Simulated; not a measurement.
# SrGaSiH: levels along high-symmetry lines

```xyz
4
Lattice="4.1881 0.0000 0.0000 -2.0940 3.6270 0.0000 0.0000 0.0000 5.0025" Properties=species:S:1:pos:R:3 pbc="T T T"
Sr    0.0000    0.0000    0.0000
Ga    2.0940    1.2090    2.7484
Si    0.0000    2.4180    2.2231
H     2.0940    1.2090    4.5178
```

Atoms are numbered in the order listed.

The cell is COD entry 4124020, as deposited and not checked against the literature; nothing was relaxed.

Theory: DFT, PBE, all-electron LAPW, scalar-relativistic.

Sampling and basis: a Γ-centred 7×7×5 k mesh, Fermi–Dirac smearing of 0.02 eV, basis error target 0.5 meV/atom, no spin polarisation.

Points in fractions of the reciprocal vectors of this cell: Γ (0, 0, 0), M (0.5, 0, 0), K (0.333, 0.333, 0), A (0, 0, 0.5), L (0.5, 0, 0.5), H (0.333, 0.333, 0.5). The path joins them by straight lines in the order Γ–M–K–Γ–A–L–H–A–L; legs that retrace an earlier one aren't tabulated. Energies are in eV from the top of the valence band.

Q: List the levels at Γ between -5 and 3 eV.

A: -4.51, -1.73, -0.61 (×2), 0.94.

Q: List the levels at M between -5 and 3 eV.

A: -3.35, -1.66, -0.78, 0.47, 1.69, 2.84.

Q: List the levels at L between -5 and 3 eV.

A: -4.24, -1.98, -1.60, 1.38.

Q: What is the band gap?

A: 0.47 eV, indirect from A (0, 0, 0.5) to M (0.5, 0, 0).

Cost: the run behind this (4 atoms in its input) needed 74 s (wall time) on one thread (processor not recorded). The program was a development build.
